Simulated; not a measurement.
AlGaAs₂: an elastic constant from a strain scan

Level of theory: DFT PBEsol, scalar-relativistic, plane waves, PAW. Cutoff 420 eV, Γ-centred 12×12×12 k-points, Gaussian smearing of 0.05 eV. No spin polarisation. Energies are free energies at this smearing, counted from the undisturbed cell; pressure is positive in compression.

The undisturbed cell (relaxed at this level; it needn't be the usual structure):

```
Al Ga As
1.0
     2.00427    1.15717    6.54431
    -2.00427    1.15717    6.54431
     0.00000   -2.31433    6.54431
Al Ga As
1 1 2
Direct
  0.99977 0.99977 0.99977
  0.50013 0.50013 0.50013
  0.12500 0.12500 0.12500
  0.62509 0.62509 0.62509
```

The cell is strained by ε times the Voigt pattern (0, 0, 0, 0, 0, 1) (xx, yy, zz, yz, xz, xy; engineering shear) with fractional coordinates fixed. The cell holds 4 atoms in V0 = 91.07 Å³. The stress column is τ = (1/V0) dE/dε, got from the stress tensor σ (compression positive) at each point as −det(1 + εP) σ : P(1 + εP)⁻¹, with P the pattern as a tensor.

```
      ε  ΔE (meV/atom)  τ (GPa)
-0.0600              ?        ?
-0.0300          3.812   -1.789
 0.0000          0.000    0.000
 0.0150          0.953    0.894
 0.0450          8.584    2.689
```

Q: Which combination of elastic constants does this scan measure, and how large is it?

A: For small ε, τ = τ0 + Kε with K = pᵀCp, which for this pattern is C66 in the Cartesian frame shown. The parabola through τ at ε = -0.0300, 0 and 0.0150 has slope K = 60 GPa at zero. The energies per cell, E = NΔE, of the same two points give K = 2[E(ε₊)/ε₊ − E(ε₋)/ε₋]/[(ε₊ − ε₋)V0] = 60 GPa, in agreement. These are clamped-ion values.

Q: Predict the withheld row at ε = -0.0600 from the harmonic law, and compare.

A: ΔE = V0(τ0 ε + Kε²/2)/N = 15.247 meV/atom and τ = -3.58 GPa. The calculation gives 15.276 meV/atom and -3.59 GPa, a miss of 0.2 % of the harmonic energy, so the harmonic law still holds here.

Forces appear on the atoms along this scan, and letting them relax would lower the energy and soften the response.

Cost: 5 runs of about 4.5 core-minutes in all, on AMD EPYC 9R45 (Zen 5) (shared hosts).